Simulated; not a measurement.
# GaAs (Imm2): reference runs

How does GaAs come out in PBE? The cell is run as given.

Program: an electronic-structure code. These are calculated values, not measurements. Logs are shortened: lines on timing, memory, paths and dates and some standing lists are left out, and cuts for length are marked.

## Step 1: Starting point

It takes space group Imm2 (No. 44, orthorhombic). The conventional cell has a = 4.956 Å, b = 5.263 Å, c = 2.970 Å, α = 90.00°, β = 90.00°, γ = 90.00°. As (site symmetry mm2) has 4 Ga at 2.67 to 2.69 Å and 2 As at 2.97 Å as nearest neighbours. Ga (site symmetry mm2) is surrounded by 4 As at 2.67 to 2.69 Å and 2 Ga at 2.97 Å.

Measurements of this composition are mostly on another form, of space group No. 216.

## Step 2: Single point, PBE

Contents of input.yaml:

```yaml
crystal:
  lattice:
    - [-2.47805, 2.631704, 1.484833]
    - [2.47805, -2.631704, 1.484833]
    - [2.47805, 2.631704, -1.484833]
  atoms:
    - { symbol: As, position: [0.952416, 0.952416, 0.0] }
    - { symbol: Ga, position: [0.602063, 0.102063, 0.5] }
kpoints:
  mp_grid: { grid: [10, 10, 10] }
scf:
  occupations: { method: fermi_dirac, width: 0.05 }
hamiltonian:
  xc: pbe
  pseudopotentials: { kind: all_electron, lapw: { basis_error: 0.001 } }
output:
  forces: true
  stress: true
  eigenvalues: true
  populations: true
```

Potentials or basis: all-electron LAPW, scalar-relativistic.

Started as:

```console
$ dft run input.yaml --threads 1 --pin off --max-ram 3072MiB --backend cpu --events-out ev --progress --plain --runs-dir out
```

Output:

```text
Warning: RAYON_NUM_THREADS=1 ignored (pool sized by the plan → 1); use --threads N
As: projections on atomic orbitals take those of the free atom 1s2 2s2 2p6 3s2 3p6 3d10 4s2 4p3, of charge +0.00 (hamiltonian.pseudopotentials.projection_atoms)
Ga: projections on atomic orbitals take those of the free atom 1s2 2s2 2p6 3s2 3p6 3d10 4s2 4p1, of charge +0.00 (hamiltonian.pseudopotentials.projection_atoms)
LAPW: plane waves up to 8.150 Å⁻¹, error target 1.0e-3 eV per atom; small_component_spin mean_spin; Ga in spheres of 1.350 Å, 21 of its electrons in bands, Dirac shells []; As in spheres of 1.319 Å, 23 of its electrons in bands, Dirac shells [] (how accurate: hamiltonian.pseudopotentials.lapw.basis_error, Limitations)
Engine: dft, x86_64-unknown-linux-gnu
Pseudopotentials: kind: all_electron
Pseudopotential: As, LAPW, valence charge 23, lapw/all_electron/scalar/gaussian/As, Koelling and Harmon's equation, gaussian nucleus
Pseudopotential: Ga, LAPW, valence charge 21, lapw/all_electron/scalar/gaussian/Ga, Koelling and Harmon's equation, gaussian nucleus
Functional definition: PBE
  parameter kappa = 0.804
  parameter beta = 0.06672455060314922
  exchange = pbe_x(kappa = kappa, mu = beta*pi^2/3)
  correlation = pbe_c(beta = beta)
Crystal: 2 atoms, lattice volume = 38.733 Å³
Basis set: ecut = 253.0992539974279 eV, 351 PW (Γ), FFT grids on a1+a2, a2, a3, exchange–correlation at level 2
Bands: 27, of which v1, the nominal top of the filled ones, is band 22 counted from 1 (21 counted from 0)
Symmetry: 4 space group operations
Space group: Imm2 (ITA 44), of the structure as read, at distance tolerance 3.4e-5 Å
k-points: 171 of 1000 (time reversal used)
Non-local potential: As, projectors of the file, none
Non-local potential: Ga, projectors of the file, none
Initial density: superposition of atomic densities (chi_scale 0.1, normalization cell, long waves kept (reshape's long-wave potential 0.00 eV rms))
Initial wavefunctions: plane waves of lowest kinetic energy (no species holds an atomic orbital)
Functional: x = pbe(κ = 0.804, μ = 0.2195149727645171), c = pbe(β = 0.06672455060314922)
iter 1 solved again at ethr=3.37e-4 eV; its pass at ethr=1.00e-1 eV (dr2=1.48e-1 eV) is discarded
SCF iter   1: F=—  HF=-114423.815543 eV  |F-HF|=—  |Δ(HF+E_count)|=         —  Δρ=1.70e-2  dr2=1.49e-1  ethr=3.37e-4  ⟨swp⟩=2.8  Hψ=29686  notcnv=0
preconditioner: auto → Kerker (q_TF=auto, 2.787 Å⁻¹)  [metal: Δε(μ)=0.010 eV  Ē_g=15.699 eV  σ=0.050 eV  W_gap=0.05  n_scr=16 (ndim 8)  ℏωp=25.3 eV  f_vac=0.000  D(μ)=1.02/eV (n_scr^D=4)]
SCF iter   2: F=—  HF=-114423.762824 eV  |F-HF|=—  |Δ(HF+E_count)|=   5.27e-2  Δρ=1.03e-2  dr2=4.91e-2  ethr=3.37e-4  ⟨swp⟩=2.0  Hψ=14175  notcnv=0
SCF iter   3: F=—  HF=-114423.757154 eV  |F-HF|=—  |Δ(HF+E_count)|=   5.67e-3  Δρ=6.34e-3  dr2=2.09e-2  ethr=1.12e-4  ⟨swp⟩=2.0  Hψ=13368  notcnv=0
SCF iter   4: F=—  HF=-114423.752335 eV  |F-HF|=—  |Δ(HF+E_count)|=   4.82e-3  Δρ=2.70e-3  dr2=3.53e-3  ethr=4.75e-5  ⟨swp⟩=2.0  Hψ=13638  notcnv=0
iter 5 solved again at ethr=7.00e-7 eV; its pass at ethr=8.03e-6 eV (dr2=3.08e-4 eV) is discarded
SCF iter   5: F=—  HF=-114423.753336 eV  |F-HF|=—  |Δ(HF+E_count)|=         —  Δρ=6.09e-4  dr2=3.08e-4  ethr=7.00e-7  ⟨swp⟩=2.0  Hψ=22834  notcnv=0
the basis was enlarged: its passes take 65.4 KiB over the memory plan, 1 of 1 planned eigensolver slots
SCF iter   6: F=—  HF=-114423.753006 eV  |F-HF|=—  |Δ(HF+E_count)|=   3.30e-4  Δρ=3.21e-4  dr2=4.80e-5  ethr=7.00e-7  ⟨swp⟩=2.0  Hψ=13370  notcnv=0
SCF iter   7: F=—  HF=-114423.753011 eV  |F-HF|=—  |Δ(HF+E_count)|=   5.02e-6  Δρ=1.11e-4  dr2=4.97e-6  ethr=1.09e-7  ⟨swp⟩=2.0  Hψ=13370  notcnv=0
SCF iter   8: F=—  HF=-114423.753013 eV  |F-HF|=—  |Δ(HF+E_count)|=   1.60e-6  Δρ=2.43e-5  dr2=2.19e-7  ethr=1.13e-8  ⟨swp⟩=2.2  Hψ=13410  notcnv=0
SCF iter   9: F=-114423.753013 eV  HF=-114423.753013 eV  |F-HF|=5.53e-10  |Δ(HF+E_count)|=   4.71e-8  Δρ=5.67e-6  dr2=9.09e-9  ethr=4.97e-10  ⟨swp⟩=2.5  Hψ=13482  notcnv=0
SCF 1 converged in 9 iterations: F = -114423.753013 eV  dr2 = 9.09e-9
SCF converged after 9 iterations
Free energy (F): -114423.753013 eV
Harris-Foulkes:  -114423.753013 eV  (|F-HF|=5.53e-10)
Internal energy: -114423.743586 eV  (E = F + TS)
E sigma→0 (E₀):  -114423.748299 eV
Entropy (-TS):   -0.009427 eV (-4.713 meV/atom)
Fermi energy:    11.950937 eV
--- Per-component energies (eV) ---
  E_band       = -2021.208047
  E_kinetic    = 116836.314000
  E_xc         = -4341.323521
  E_electrostatic = -226918.734065  (all electrons and nuclei)
  E_smearing   = -0.009427  (= −TS)
  E_closure    = 0.000000  (closes the sum)
  E_atoms      = -114416.203472  (free atoms, spherical and without spin; not in F)
  Σ components = -114423.753013   (vs F -114423.753013, Δ=0.00e0)
  Basis errors (estimates in eV, not in F): energy 3.6e-4 per atom: plane waves 3.2e-4 (1.8e-4 summed), levels above the bands 1.2e-71, relativity 3.4e-8, radial functions 3.6e-5, core shells 1.3e-10; eigenvalues (radial functions only) 5.1e-6; not estimated: angular momenta, meshes, grids; target (lapw.basis_error) 1.0e-3; muffin-tin radii Ga 1.350 Å, As 1.319 Å
--- Forces (eV/Å), atoms counted from 1 ---
  atom   1  As     0.00000000     0.00000000    -0.01579654
  atom   2  Ga     0.00000000    -0.00000000     0.01579734
  max |Σ_I F_I| component: 7.96e-7 eV/Å
--- Stress (GPa, compression-positive) ---
        0.502196       0.000000       0.000000
        0.000000      -0.881230      -0.000000
        0.000000      -0.000000       0.029598
  P = ⅓ Tr σ = -0.1165 GPa (-1.165 kbar)
--- Band table (eV; the first three rows and the last of 171) ---
  k-point 0: bands = ["-173.3728", "-131.8387", "-116.7803", "-116.7343", "-116.7195", "-82.5928", "-82.5669", "-82.5529", "-23.8189", "-23.7888", "-23.7762", "-23.7526", "-23.7503", "-3.0860", "-2.9411", "-2.9312", "-2.8999", "-2.8827", "-1.4503", "8.9359", "9.6743", "10.0298", "15.9516", "16.2490", "19.5941", "20.5674", "21.1954"]
  k-point 1: bands = ["-173.3728", "-131.8387", "-116.7803", "-116.7343", "-116.7195", "-82.5928", "-82.5669", "-82.5529", "-23.8189", "-23.7887", "-23.7762", "-23.7526", "-23.7501", "-3.0836", "-2.9389", "-2.9343", "-2.8998", "-2.8821", "-1.3583", "7.7477", "9.9694", "10.8330", "16.1644", "16.4289", "18.8399", "19.9952", "21.2583"]
  k-point 2: bands = ["-173.3728", "-131.8387", "-116.7803", "-116.7343", "-116.7195", "-82.5928", "-82.5669", "-82.5529", "-23.8189", "-23.7887", "-23.7761", "-23.7527", "-23.7497", "-3.0783", "-2.9428", "-2.9329", "-2.9000", "-2.8802", "-1.0888", "6.2229", "10.2852", "11.8639", "15.9198", "17.1909", "17.9461", "19.1494", "20.9142"]
  k-point 170: bands = ["-173.3728", "-131.8387", "-116.7803", "-116.7343", "-116.7195", "-82.5928", "-82.5669", "-82.5529", "-23.8188", "-23.7880", "-23.7753", "-23.7542", "-23.7467", "-3.1174", "-3.0692", "-2.8891", "-2.8806", "-2.8702", "1.2727", "6.0737", "6.3129", "6.5806", "14.7984", "18.1812", "22.6885", "23.0739", "24.8787"]
--- Löwdin populations: 2 sites ---
  site symbol       q [e]
     0     As     32.9045
     1     Ga     31.0503
  spilling = 0.000706 (of n_electrons = 64.000000)
```

It took 2.1 min on 1 thread of Intel Xeon at 2.50GHz (Skylake/Cascade Lake), shared host; peak memory 0.55 GiB.

What came out:

```yaml
Free_energy: -114423.7530 eV
Pressure: -0.1 GPa
Largest_force: 0.016 eV/Å
Band_gap_on_the_k_mesh: none (metal or under the smearing width)
```

Forces in eV/Å, atoms in the order of the input:
```
As   0.000  0.000 -0.016
Ga   0.000  0.000  0.016
```

Levels at points of the mesh, in eV from the Fermi level:
```
              k point  band 19  band 20  band 21  band 22  band 23  band 24  band 25  band 26
   (0.00, 0.00, 0.00)   -13.40    -3.02    -2.28    -1.92     4.00     4.30     7.64     8.62
  (0.00, 0.00, -0.50)   -11.93    -8.61    -0.36     2.02     2.79     2.98     4.11     8.18
  (0.00, -0.50, 0.00)    -9.70    -5.72    -2.68    -2.05    -1.89     3.34     4.30     7.01
 (0.00, -0.50, -0.50)    -9.84    -6.19    -1.94    -1.32    -0.82     2.16     3.44     4.92
(-0.50, -0.50, -0.50)   -10.68    -5.88    -5.64    -5.37     2.85     6.23    10.74    11.12
```
